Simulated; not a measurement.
# WN2: single point with PBE

Crystal: WN2.

```xyz
6
Lattice="2.9226 0.0000 0.0000 -1.4613 2.5310 0.0000 0.0000 0.0000 7.7614" Properties=species:S:1:pos:R:3 pbc="T T T"
W     1.4578    0.8612    1.9508
W     0.0037    1.7193    5.8155
N    -0.0388   -0.0755    4.6198
N     0.0496   -0.0156    3.1786
N    -0.0312   -0.0169    0.7205
N     0.0051   -0.0446    7.0560
```

The cell comes from a database or a generator and needn't be the stable form of this composition.

The cell isn't the ideal one: atoms moved at random, drawn with an rms of 0.05 Å.

| Item | Value |
| --- | --- |
| Program | unnamed code |
| Task | single point |
| Functional | PBE |
| Potentials or basis | built-in PAW |
| Cutoff | 420 eV (not typed: the program's choice for these potentials) |
| k mesh | 10 × 10 × 4 |
| Occupations | fermi-dirac, width 0.05 eV |
| Spin | no spin polarisation |

```yaml
Pressure: 5.3 GPa
Largest_force: 2.850 eV/Å
Band_gap_on_the_k_mesh: 1.30 eV, indirect (least direct gap 1.63 eV)
```

Forces in eV/Å, atoms in the order of the input:
```
W    0.341 -0.866 -0.040
W   -0.672 -2.491  1.210
N    1.097  1.731 -1.955
N   -1.037  0.165  0.939
N    0.466  0.345 -0.801
N   -0.196  1.115  0.648
```

Stress tensor (GPa, compression positive):
```
 6.88  0.48 -3.58
 0.48  4.77 -1.06
-3.58 -1.06  4.19
```

Levels at points of the mesh, in eV from the valence-band top:
```
              k point  band 22  band 23  band 24  band 25  band 26  band 27
   (0.00, 0.00, 0.00)    -2.26    -1.74    -0.54     1.62     1.75     2.71
  (0.00, 0.00, -0.50)    -2.56    -1.40    -1.17     2.02     2.23     2.44
  (0.00, -0.50, 0.00)    -2.60    -1.26    -0.90     3.57     3.63     3.98
 (0.00, -0.50, -0.50)    -2.09    -1.50    -1.12     3.55     3.69     3.73
  (-0.50, 0.00, 0.00)    -2.34    -1.34    -0.82     3.45     3.59     3.93
 (-0.50, 0.00, -0.50)    -2.08    -1.33    -1.26     3.42     3.58     3.77
 (-0.50, -0.50, 0.00)    -2.49    -1.39    -0.69     3.45     3.63     3.95
(-0.50, -0.50, -0.50)    -2.03    -1.36    -1.07     3.41     3.59     3.81
```

It took 6.8 s on 2 threads of Intel(R) Xeon(R) 6975P-C (Granite Rapids), with other jobs on the host, peak memory 0.57 GiB.

Caveat: the pressure holds a Pulay correction of +0.7 GPa for the finite cutoff; spin-orbit coupling is left out, which moves the levels of the heavy elements. A k mesh can miss the band edges.
